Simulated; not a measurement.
# MnPd (Pm-3m): a series of runs

Aim: see how the results for MnPd move with the level of theory and the settings. Levels: RPBE, revPBE+D3(BJ). Tasks: relaxation of cell and atoms.

All numbers are computed with an electronic-structure code; they aren't measurements. Logs are shortened: lines on timing, memory, paths and dates and some standing lists are left out, and cuts for length are marked.

### Step 1. The structure

The structure is cubic, space group Pm-3m (No. 221). Conventional cell: a = 3.110 Å, b = 3.110 Å, c = 3.110 Å, α = 90.00°, β = 90.00°, γ = 90.00°. Around Pd (site symmetry m-3m) lie 8 Mn at 2.69 Å. Mn (site symmetry m-3m) is surrounded by 8 Pd at 2.69 Å.

The cell comes from a database or a generator and needn't be the stable form of this composition.

### Step 2. Relaxation of cell and atoms, RPBE, collinear spin, ferromagnetic start

input.yaml

```yaml
crystal:
  lattice:
    - [3.11012508, 0.0, 0.0]
    - [0.0, 3.11012508, 0.0]
    - [0.0, 0.0, 3.11012508]
  atoms:
    - { symbol: Pd, position: [0.5, 0.5, 0.5] }
    - { symbol: Mn, position: [0.0, 0.0, 0.0], spin: 4.0 }
hamiltonian:
  xc: rpbe
  pseudopotentials: { kind: paw }
magnetization:
  spin_polarized: true
kpoints:
  mp_grid: { grid: [9, 9, 9] }
scf:
  occupations: { method: fermi_dirac, width: 0.05 }
output:
  forces: true
  stress: true
  eigenvalues: true
relax:
  f_tol: 0.01
  max_steps: 40
  cell: { stress_tol: 0.05 }
```

Potentials or basis: built-in PAW.

Command:

```console
$ dft run input.yaml --threads 2 --pin off --max-ram 5632MiB --backend cpu --events-out ev --progress --plain --runs-dir out
```

What it wrote:

```text
Warning: RAYON_NUM_THREADS=2 ignored (pool sized by the plan → 2); use --threads N
Engine: dft, x86_64-unknown-linux-gnu
Pseudopotentials: kind: paw
Pseudopotential: Pd, paw, valence charge 18, recommended cutoff 420 eV (normal), Pd.paw
Pseudopotential: Mn, paw, valence charge 15, recommended cutoff 420 eV (normal), Mn.paw
Functional definition: RPBE
  parameter kappa = 0.804
  parameter beta = 0.06672455060314922
  exchange = rpbe_x(kappa = kappa, mu = beta*pi^2/3)
  correlation = pbe_c(beta = beta)
Crystal: 2 atoms, lattice volume = 30.084 Å³
Basis set: ecut = 420 eV, 619 PW (Γ), exchange–correlation on 48×48×48 points (8 copies of the dense FFT grid, shifted against one another)
Bands: 23, of which v1, the nominal top of the filled ones, is band 17 counted from 1 (16 counted from 0)
Symmetry: 48 space group operations
Space group: Pm-3m (ITA 221), of the structure as read, at distance tolerance 3.1e-5 Å
Magnetic group: BNS 221.92 (UNI 1594), of the structure as read, at distance tolerance 3.1e-5 Å
k-points: 35 of 729
Non-local potential: Pd, projectors of the file, l = 0: 2, l = 1: 2, l = 2: 2, l = 3: 1
Non-local potential: Mn, projectors of the file, l = 0: 3, l = 1: 2, l = 2: 3, l = 3: 1
PAW form: soft (Blöchl's): semilocal exchange-correlation on the pseudo side does not see the compensation charge
PAW frozen core: Pd, regenerated for the run's functional, and the local potential with it (the file was generated under x = pbe(κ = 0.804, μ = 0.2195149727645171), c = pbe(β = 0.06672455060314922))
PAW frozen core: Mn, regenerated for the run's functional, and the local potential with it (the file was generated under x = pbe(κ = 0.804, μ = 0.2195149727645171), c = pbe(β = 0.06672455060314922))
PAW one-centre angular grid: Pd, 590 points (default); XC on 64 Gauss nodes
PAW one-centre angular grid: Mn, 590 points (default); XC on 64 Gauss nodes
Initial density: superposition of atomic densities (chi_scale 0.1, normalization cell)
Starting moments: Σ|m| = 4 μB on 1 of 2 sites
Initial wavefunctions: pseudopotential atomic-orbital guess
Functional: x = rpbe, c = pbe(β = 0.06672455060314922)
SCF iter   1: F=—  HF=-10886.127822 eV  |F-HF|=—  |Δ(HF+E_count)|=         —  Δρ=1.30e-1 (↑8.44e-2 ↓1.30e-1)  dr2=1.87e1  dr2_m=2.98e-1  M=4.462 μB ∫|m|=4.479 μB  β_m=0.30  ethr=3.10e-3  ⟨swp⟩=4.9  Hψ=6166  notcnv=0
Mixer restart at iter 1: flushing history
preconditioner: auto → none  [metal: Δε(μ)=0.042 eV  Ē_g=8.220 eV  σ=0.050 eV  W_gap=0.20  n_scr=6 (ndim 8)  ℏωp=27.9 eV  f_vac=0.000  D(μ)=1.72/eV (n_scr^D=18)  sad-step TF]
SCF iter   2: F=—  HF=-10884.746805 eV  |F-HF|=—  |Δ(HF+E_count)|=    1.38e0  Δρ=4.94e-2 (↑2.79e-2 ↓4.94e-2)  dr2=2.39e0  dr2_m=8.09e-2  M=4.378 μB ∫|m|=4.414 μB  β_m=0.37  ethr=3.10e-3  ⟨swp⟩=2.9  Hψ=3666  notcnv=0  defer=41
SCF iter   3: F=—  HF=-10884.511885 eV  |F-HF|=—  |Δ(HF+E_count)|=   2.35e-1  Δρ=1.85e-2 (↑1.85e-2 ↓1.31e-2)  dr2=9.96e-2  dr2_m=2.98e-2  M=4.347 μB ∫|m|=4.406 μB  β_m=0.48  ethr=3.10e-3  ⟨swp⟩=2.3  Hψ=2830  notcnv=0  defer=46
SCF iter   4: F=—  HF=-10884.530144 eV  |F-HF|=—  |Δ(HF+E_count)|=         —  Δρ=1.02e-2 (↑5.25e-3 ↓1.02e-2)  dr2=1.88e-2  dr2_m=1.05e-2  M=4.388 μB ∫|m|=4.459 μB  β_m=0.48  ethr=3.02e-4  ⟨swp⟩=2.4  Hψ=3208  notcnv=0  defer=49
Mixer restart at iter 4: flushing history
SCF iter   5: F=—  HF=-10884.532534 eV  |F-HF|=—  |Δ(HF+E_count)|=   2.39e-3  Δρ=8.34e-3 (↑8.34e-3 ↓4.40e-3)  dr2=5.61e-3  dr2_m=9.84e-3  M=4.408 μB ∫|m|=4.484 μB  β_m=0.59  ethr=5.69e-5  ⟨swp⟩=2.0  Hψ=2926  notcnv=0  defer=50
SCF iter   6: F=—  HF=-10884.536955 eV  |F-HF|=—  |Δ(HF+E_count)|=   4.42e-3  Δρ=3.75e-3 (↑1.73e-3 ↓3.75e-3)  dr2=7.76e-3  dr2_m=4.60e-4  M=4.389 μB ∫|m|=4.471 μB  β_m=0.58  ethr=1.70e-5  ⟨swp⟩=2.0  Hψ=3260  notcnv=0  defer=50
SCF iter   7: F=—  HF=-10884.540581 eV  |F-HF|=—  |Δ(HF+E_count)|=   3.63e-3  Δρ=2.76e-3 (↑2.76e-3 ↓1.82e-3)  dr2=5.08e-3  dr2_m=3.51e-4  M=4.406 μB ∫|m|=4.491 μB  β_m=0.47  ethr=1.70e-5  ⟨swp⟩=2.0  Hψ=3033  notcnv=0  defer=50
SCF iter   8: F=—  HF=-10884.539409 eV  |F-HF|=—  |Δ(HF+E_count)|=   1.17e-3  Δρ=6.82e-4 (↑6.82e-4 ↓4.53e-4)  dr2=6.60e-5  dr2_m=6.92e-5  M=4.400 μB ∫|m|=4.487 μB  β_m=0.59  ethr=1.54e-5  ⟨swp⟩=2.1  Hψ=2397  notcnv=0  defer=50
SCF iter   9: F=—  HF=-10884.539449 eV  |F-HF|=—  |Δ(HF+E_count)|=   4.02e-5  Δρ=1.60e-4 (↑1.60e-4 ↓6.57e-5)  dr2=4.23e-6  dr2_m=2.63e-6  M=4.400 μB ∫|m|=4.487 μB  β_m=0.72  ethr=2.00e-7  ⟨swp⟩=2.2  Hψ=2378  notcnv=0  defer=50
SCF iter  10: F=—  HF=-10884.539448 eV  |F-HF|=—  |Δ(HF+E_count)|=   1.28e-6  Δρ=1.80e-5 (↑1.80e-5 ↓1.65e-5)  dr2=1.33e-8  dr2_m=7.62e-8  M=4.400 μB ∫|m|=4.487 μB  β_m=0.86  ethr=1.28e-8  ⟨swp⟩=2.5  Hψ=2459  notcnv=0  defer=50
SCF iter  11: F=—  HF=-10884.539448 eV  |F-HF|=—  |Δ(HF+E_count)|=   4.84e-8  Δρ=1.17e-6 (↑1.17e-6 ↓1.16e-6)  dr2=1.24e-9  dr2_m=1.11e-10  M=4.400 μB ∫|m|=4.487 μB  β_m=0.91  ethr=4.02e-11  ⟨swp⟩=2.0  Hψ=2748  notcnv=0  defer=50
SCF iter  12: F=-10884.539448 eV  HF=-10884.539448 eV  |F-HF|=6.18e-11  |Δ(HF+E_count)|=  7.09e-10  Δρ=3.49e-7 (↑2.01e-7 ↓3.49e-7)  dr2=8.92e-11  dr2_m=6.60e-12  M=4.400 μB ∫|m|=4.487 μB  ethr=3.75e-12  ⟨swp⟩=4.4  Hψ=5116  notcnv=0
SCF 1 converged in 12 iterations: F = -10884.539448 eV  dr2 = 8.92e-11
[... 49 lines left out ...]
SCF iter   6: F=—  HF=-10884.564164 eV  |F-HF|=—  |Δ(HF+E_count)|=   2.04e-7  Δρ=4.30e-6 (↑4.30e-6 ↓1.18e-6)  dr2=7.03e-9  dr2_m=1.15e-9  M=4.491 μB ∫|m|=4.574 μB  β_m=0.79  ethr=8.68e-11  ⟨swp⟩=2.1  Hψ=2702  notcnv=0
SCF iter   7: F=—  HF=-10884.564164 eV  |F-HF|=—  |Δ(HF+E_count)|=  6.84e-10  Δρ=5.76e-7 (↑5.76e-7 ↓2.32e-7)  dr2=2.06e-10  dr2_m=1.47e-11  M=4.491 μB ∫|m|=4.574 μB  β_m=0.89  ethr=2.13e-11  ⟨swp⟩=2.2  Hψ=2274  notcnv=0
SCF iter   8: F=—  HF=-10884.564163 eV  |F-HF|=—  |Δ(HF+E_count)|=   1.28e-6  Δρ=9.40e-8 (↑5.48e-8 ↓9.40e-8)  dr2=5.68e-12  dr2_m=4.24e-13  M=4.491 μB ∫|m|=4.574 μB  β_m=0.95  ethr=1.00e-12  ⟨swp⟩=2.0  Hψ=2464  notcnv=0
SCF iter   9: F=—  HF=-10884.564163 eV  |F-HF|=—  |Δ(HF+E_count)|=  1.82e-12  Δρ=3.55e-8 (↑2.13e-8 ↓3.55e-8)  dr2=9.80e-13  dr2_m=5.15e-14  M=4.491 μB ∫|m|=4.574 μB  β_m=0.97  ethr=1.00e-12  ⟨swp⟩=1.0  Hψ=1610  notcnv=0
SCF iter  10: F=-10884.564163 eV  HF=-10884.564163 eV  |F-HF|=1.82e-12  |Δ(HF+E_count)|=  3.64e-12  Δρ=4.14e-8 (↑2.37e-8 ↓4.14e-8)  dr2=1.71e-12  dr2_m=3.25e-14  M=4.491 μB ∫|m|=4.574 μB  ethr=1.00e-12  ⟨swp⟩=3.0  Hψ=5650  notcnv=0
SCF 5 converged in 10 iterations: F = -10884.564163 eV  dr2 = 1.71e-12
relax step   5: F+E_penalty+E_count = -10884.56416276 eV  Δ(F+E_penalty+E_count) = -7.386e-4 eV  max|allowed force component| = 2.077e-29 eV/Å  Δτ_max = 0.0000 Å  P = -0.025 GPa  Ω = 31.529 Å³  stress off target by 2.46e-2 GPa  SCF on the basis re-selected at this cell (its energy is not comparable with the rows above)  (10 SCF iters)
basis re-selected at this cell: Δ(F+E_penalty+E_count) = -7.386e-4 eV, ΔP = -0.024 GPa vs the last step (what re-selecting the basis moved, of the pressure what is left beyond the Pulay correction that the steps carried, after the strain that the cell walked since its last selection, with what the two solves' SCF thresholds leave and, on support functions, any second-order correction that the steps lacked; it is no measure of the basis error at this ecutwfc). This SCF's stress stands 2.46e-2 GPa from its target on what of the cell is left free (relax.cell.stress_tol is 5.00e-2 GPa) and its largest allowed force component is 2.08e-29 eV/Å (relax.f_tol is 1.00e-2 eV/Å): within both
SCF converged after 10 iterations
Magnetization: 4.4909 μB (18.7454 up, 14.2546 down)
Absolute magnetization: 4.5738 μB (∫|ρ↑−ρ↓|, with the PAW one-centre terms)
Spin contamination: 0.0997 ħ² per cell (⟨S²⟩ above its minimum at these occupations)
Per-site moments (μB) at R_I (Å): [(0.3315958619088206, 1.1285623047997515), (4.032469262496294, 1.1285623047997515)]
Free energy (F): -10884.564163 eV
Harris-Foulkes:  -10884.564163 eV  (|F-HF|=1.82e-12)
Internal energy: -10884.546967 eV  (E = F + TS)
E sigma→0 (E₀):  -10884.555565 eV
Entropy (-TS):   -0.017196 eV (-8.598 meV/atom)
Fermi energy:    16.483508 eV
--- Per-component energies (eV) ---
  E_band       = -425.874010
  E_kinetic    = 812.622339
  E_local      = -3838.369974  (includes V_loc(G=0)·N_el)
  E_nonlocal   = 464.347611
  E_hartree    = 1562.030390
  E_xc         = -280.621954
  E_vxc        = -354.059575  (∫ρ·V_xc dr)
  E_paw        = -5067.474037  (= ΣΔE_a)
  E_vpaw       = -634.475383  (= ΣTr[D̂ρ^β])
  E_aug_tail   = 0.000180  (compensation charges beyond the density's cutoff)
  E_ewald      = -4536.922992
  E_core_change = -0.158529  (= ΣΔE_core)
  E_smearing   = -0.017196  (= −TS)
  E_closure    = 0.000000  (closes the sum)
  Σ components = -10884.564163   (vs F -10884.564163, Δ=0.00e0)
--- Forces (eV/Å), atoms counted from 1 ---
  atom   1  Pd     0.00000000     0.00000000    -0.00000000
  atom   2  Mn    -0.00000000     0.00000000     0.00000000
  max |Σ_I F_I| component: 4.26e-29 eV/Å
--- Stress (GPa, compression-positive) ---
       -0.024577      -0.000000       0.000000
        0.000000      -0.024577      -0.000000
        0.000000      -0.000000      -0.024577
  P = ⅓ Tr σ = -0.0246 GPa (-0.246 kbar)
--- Band table (eV; the first three rows and the last of 70) ---
  k-point 0 ↑: bands = ["-68.2915", "-65.0567", "-34.0302", "-34.0302", "-34.0302", "-33.6894", "-33.6894", "-33.6894", "8.6797", "11.2993", "11.2993", "13.2489", "13.2489", "13.2489", "14.5653", "14.5653", "15.4859", "15.4859", "15.4859", "23.8072", "23.8072", "23.8072", "30.0183"]
  k-point 1 ↑: bands = ["-68.2912", "-65.0565", "-34.0323", "-34.0267", "-34.0267", "-33.6962", "-33.6924", "-33.6924", "8.8929", "11.3881", "11.4068", "13.2479", "13.2479", "13.3114", "14.4639", "14.6047", "15.2934", "15.2934", "15.4132", "22.5829", "24.2435", "24.2435", "29.9648"]
  k-point 2 ↑: bands = ["-68.2903", "-65.0561", "-34.0375", "-34.0175", "-34.0175", "-33.7133", "-33.7002", "-33.7002", "9.5045", "11.6456", "11.6817", "13.2598", "13.2598", "13.4929", "14.1738", "14.7170", "14.8374", "14.8374", "15.2061", "20.3256", "25.4223", "25.4223", "29.8171"]
  k-point 34 ↓: bands = ["-67.9811", "-60.6733", "-33.7341", "-33.7337", "-33.7337", "-29.4179", "-29.4179", "-29.4175", "12.4015", "12.4768", "12.4768", "14.9226", "14.9226", "15.6328", "16.1068", "16.1068", "18.9555", "18.9555", "22.4814", "23.7324", "23.7324", "24.2092", "25.1711"]
--- Relaxed structure (4 steps of the walk, 4 accepted, 1 SCFs on fresh bases) ---
  F+E_penalty+E_count = -10884.56416276 eV   max|allowed force component| = 2.077e-29 eV/Å   (the final SCF, on the basis selected at the relaxed cell)
  cell:  # Å, volume = 31.5292 Å³
    - [3.159155153810429, 3.1396670447562745e-34, -1.0432120532097527e-34]
    - [3.1396670447562745e-34, 3.1591551538104286, 3.209883240645393e-35]
    - [-1.364200377274292e-34, 3.209883240645393e-35, 3.159155153810429]
  atoms:
    - { symbol: Pd, position: [0.5, 0.49999999999999994, 0.5] }
    - { symbol: Mn, position: [-1.238490346753046e-34, 7.095517611606956e-36, 7.740564667208738e-36] }
```

It took 6.3 s on 2 threads of Intel Xeon 6975P-C (Granite Rapids), shared host; peak memory 0.39 GiB.

Results:

```yaml
Free_energy: -10884.5642 eV
Relaxed_volume: 15.76 Å³/atom
Relaxed_cell: a = 3.159 Å, b = 3.159 Å, c = 3.159 Å, α = 90.00°, β = 90.00°, γ = 90.00°
Space_group_after_relaxing_to_0.05_Å: Pm-3m (No. 221)
Energy_gained_by_relaxing: 12.4 meV/atom
Ionic_steps: 5
Pressure_after_relaxing: 0.0 GPa
Band_gap_on_the_k_mesh: none (metal or under the smearing width)
Net_moment: 4.49 μB per cell
Absolute_moment: 4.57 μB per cell
Site_moments: Pd +0.33; Mn +4.03 μB
```

The path:
| step | energy change (eV) | largest force (eV/Å) | volume (Å³) |
| --- | --- | --- | --- |
| 1 | 0.0000 | 0.0000 | 30.08 |
| 2 | -0.0228 | 0.0000 | 31.83 |
| 3 | -0.0240 | 0.0000 | 31.55 |
| 4 | -0.0240 | 0.0000 | 31.53 |
| 5 | -0.0247 | 0.0000 | 31.53 |

Final structure:
```
Pd Mn
1.0
     3.15916    0.00000    0.00000
     0.00000    3.15916    0.00000
     0.00000    0.00000    3.15916
Pd Mn
1 1
Cartesian
  1.5796 1.5796 1.5796
  0.0000 0.0000 0.0000
```

Caveat: the plane-wave basis is chosen anew once the cell has moved, so the energies of steps on either side of that aren't comparable; the PAW data sets come from PBE, with cores solved anew for the run's functional, which leaves a small shift of forces and pressure.

### Step 3. Relaxation of cell and atoms, revPBE+D3(BJ), collinear spin, ferromagnetic start

input.yaml, as its differences from that of step 2:

```diff
@@ -9,4 +9,5 @@
 hamiltonian:
-  xc: rpbe
+  xc: revpbe
   pseudopotentials: { kind: paw }
+  dispersion: d3bj
 magnetization:
```

Potentials or basis: built-in PAW.

Command:

```console
$ dft run input.yaml --threads 2 --pin off --max-ram 5632MiB --backend cpu --events-out ev --progress --plain --runs-dir out
```

What it wrote:

```text
Warning: RAYON_NUM_THREADS=2 ignored (pool sized by the plan → 2); use --threads N
Engine: dft, aarch64-unknown-linux-gnu
Pseudopotentials: kind: paw
Pseudopotential: Pd, paw, valence charge 18, recommended cutoff 420 eV (normal), Pd.paw
Pseudopotential: Mn, paw, valence charge 15, recommended cutoff 420 eV (normal), Mn.paw
Functional definition: revPBE
  parameter kappa = 1.245
  parameter beta = 0.06672455060314922
  exchange = pbe_x(kappa = kappa, mu = beta*pi^2/3)
  correlation = pbe_c(beta = beta)
Crystal: 2 atoms, lattice volume = 30.084 Å³
Basis set: ecut = 420 eV, 619 PW (Γ), exchange–correlation on 48×48×48 points (8 copies of the dense FFT grid, shifted against one another)
Bands: 23, of which v1, the nominal top of the filled ones, is band 17 counted from 1 (16 counted from 0)
Symmetry: 48 space group operations
Space group: Pm-3m (ITA 221), of the structure as read, at distance tolerance 3.1e-5 Å
Magnetic group: BNS 221.92 (UNI 1594), of the structure as read, at distance tolerance 3.1e-5 Å
k-points: 35 of 729
Non-local potential: Pd, projectors of the file, l = 0: 2, l = 1: 2, l = 2: 2, l = 3: 1
Non-local potential: Mn, projectors of the file, l = 0: 3, l = 1: 2, l = 2: 3, l = 3: 1
PAW form: soft (Blöchl's): semilocal exchange-correlation on the pseudo side does not see the compensation charge
PAW frozen core: Pd, regenerated for the run's functional, and the local potential with it (the file was generated under x = pbe(κ = 0.804, μ = 0.2195149727645171), c = pbe(β = 0.06672455060314922))
[... 105 lines left out ...]
  E_smearing   = -0.015208  (= −TS)
  E_closure    = 0.000000  (closes the sum)
  Σ components = -10882.625399   (vs F -10882.625399, Δ=0.00e0)
--- Forces (eV/Å), atoms counted from 1 ---
  atom   1  Pd     0.00000000    -0.00000000     0.00000000
  atom   2  Mn    -0.00000000    -0.00000000    -0.00000000
  max |Σ_I F_I| component: 6.57e-29 eV/Å
--- Stress (GPa, compression-positive) ---
        0.017951       0.000000      -0.000000
        0.000000       0.017951      -0.000000
       -0.000000      -0.000000       0.017951
  P = ⅓ Tr σ = 0.0180 GPa (0.180 kbar)
--- Band table (eV; the first three rows and the last of 70) ---
  k-point 0 ↑: bands = ["-66.7855", "-63.1382", "-32.5121", "-32.5121", "-32.5121", "-31.7960", "-31.7960", "-31.7960", "9.9488", "12.5618", "12.5618", "14.8241", "14.8241", "14.8241", "16.3709", "16.3709", "17.4166", "17.4166", "17.4166", "25.9962", "25.9962", "25.9962", "32.6610"]
  k-point 1 ↑: bands = ["-66.7850", "-63.1380", "-32.5170", "-32.5089", "-32.5089", "-31.8037", "-31.7984", "-31.7984", "10.1772", "12.6601", "12.6862", "14.8181", "14.8181", "14.8940", "16.2525", "16.4168", "17.1952", "17.1952", "17.3330", "24.7638", "26.4809", "26.4809", "32.5718"]
  k-point 2 ↑: bands = ["-66.7837", "-63.1373", "-32.5293", "-32.5006", "-32.5006", "-31.8231", "-31.8046", "-31.8046", "10.8289", "12.9444", "13.0076", "14.8162", "14.8162", "15.0966", "15.9161", "16.5475", "16.6796", "16.6796", "17.0960", "22.4392", "27.7779", "27.7779", "32.3335"]
  k-point 34 ↓: bands = ["-66.4597", "-58.9054", "-32.2263", "-32.2258", "-32.2258", "-27.6902", "-27.6902", "-27.6895", "13.7355", "13.8182", "13.8182", "16.5133", "16.5133", "17.1188", "17.6910", "17.6910", "20.7715", "20.7715", "24.6991", "25.9872", "25.9872", "26.6432", "27.6076"]
--- Relaxed structure (4 steps of the walk, 4 accepted, 1 SCFs on fresh bases) ---
  F+E_penalty+E_count = -10882.62539876 eV   max|allowed force component| = 3.445e-29 eV/Å   (the final SCF, on the basis selected at the relaxed cell)
  cell:  # Å, volume = 28.9962 Å³
    - [3.0721825875121582, -3.0493890786131233e-34, -2.246918268451775e-34]
    - [-3.0493890786131233e-34, 3.0721825875121582, 0.0]
    - [-2.246918268451775e-34, 0.0, 3.0721825875121582]
  atoms:
    - { symbol: Pd, position: [0.49999999999999994, 0.49999999999999994, 0.49999999999999994] }
    - { symbol: Mn, position: [-1.0560003830332411e-47, -7.418041139407296e-36, -7.740564667206096e-36] }
```

It took 8.6 s on 2 threads of Arm Neoverse V2, shared host; peak memory 0.33 GiB.

Results:

- Free energy: -10882.6254 eV
- Relaxed volume: 14.50 Å³/atom
- Relaxed cell: a = 3.072 Å, b = 3.072 Å, c = 3.072 Å, α = 90.00°, β = 90.00°, γ = 90.00°
- Space group after relaxing (to 0.05 Å): Pm-3m (No. 221)
- Energy gained by relaxing: 8.6 meV/atom
- Ionic steps: 5
- Pressure after relaxing: 0.0 GPa
- Band gap on the k mesh: none (metal or under the smearing width)
- Net moment: 4.33 μB per cell
- Absolute moment: 4.42 μB per cell
- Site moments: Pd +0.34; Mn +3.86 μB

The path:
```
step  energy change (eV)  largest force (eV/Å)  volume (Å³)
   1              0.0000                0.0000        30.08
   2             -0.0163                0.0000        28.67
   3             -0.0178                0.0000        29.03
   4             -0.0178                0.0000        29.00
   5             -0.0172                0.0000        29.00
```

Final structure:
```xyz
2
Lattice="3.0722 0.0000 0.0000 0.0000 3.0722 0.0000 0.0000 0.0000 3.0722" Properties=species:S:1:pos:R:3 pbc="T T T"
Pd    1.5361    1.5361    1.5361
Mn    0.0000    0.0000    0.0000
```

Caveat: the plane-wave basis is chosen anew once the cell has moved, so the energies of steps on either side of that aren't comparable; pairwise dispersion overbinds metals, which lowers pressure and volume; the PAW data sets come from PBE, with cores solved anew for the run's functional, which leaves a small shift of forces and pressure.
